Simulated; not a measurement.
What DFT gives for LuMn$_{6}$Ge$_{6}$

```xyz
13
Lattice="2.5998 4.5030 0.0000 -2.5998 4.5030 0.0000 0.0000 0.0000 8.1161" Properties=species:S:1:pos:R:3 pbc="T T T"
Lu    0.0000    0.0000    0.0000
Mn    0.0000    4.5030    2.0128
Mn    1.2999    2.2515    2.0128
Mn   -1.2999    2.2515    2.0128
Mn   -1.2999    2.2515    6.1033
Mn    1.2999    2.2515    6.1033
Mn    0.0000    4.5030    6.1033
Ge   -0.0003    3.0022    4.0580
Ge   -0.0003    6.0039    4.0580
Ge   -0.0003    3.0022    0.0000
Ge   -0.0003    6.0039    0.0000
Ge    0.0000    0.0000    2.7919
Ge    0.0000    0.0000    5.3241
```

Method: PBE, no spin polarisation; PAW, plane waves to 420 eV, 8×8×4 Γ-centred mesh, fermi-dirac occupations (width 0.1 eV), atoms fixed.

(1) What happens at the Fermi level?

(2) What do density and ELF say about some of the short contacts?

(3) Which atom feels the largest force, and which way?

(4) Is it stable against the elements?

Origin: a database entry at a rescaled volume. Caveats: no spin polarisation, so a magnetic state may lie lower.

Answers

(1) It is a metal, with about 23 states/eV a cell as the mean within 0.25 eV of the Fermi level, mostly Mn d (92 %).

(2) Mn–Ge at 2.51 Å: least valence density 0.36 e/Å³ and ELF 0.31 there. Ge–Ge at 2.53 Å: least valence density 0.46 e/Å³ and ELF 0.80 there. Mn–Mn at 2.60 Å: least valence density 0.32 e/Å³ and ELF 0.33 there. These are pseudo-fields; inside the PAW spheres they differ from the all-electron ones.

(3) The largest is on Mn2 (and as large on other atoms): 0.16 eV/Å, components (0.00, 0.00, 0.16). It makes 143° with the line to a nearest neighbour, Ge11 at 2.51 Å, pointing away from it.

(4) -0.13 eV an atom against the elements' usual phases (free molecules for gases, crystals otherwise, with no correction for O₂ or N₂), so it is bound against them; other compounds may still compete. Relaxing would lower it.

Cost: the run behind this (13 atoms in its input) took 2.6 min (wall time) on one thread (processor not recorded). The program was a development build.
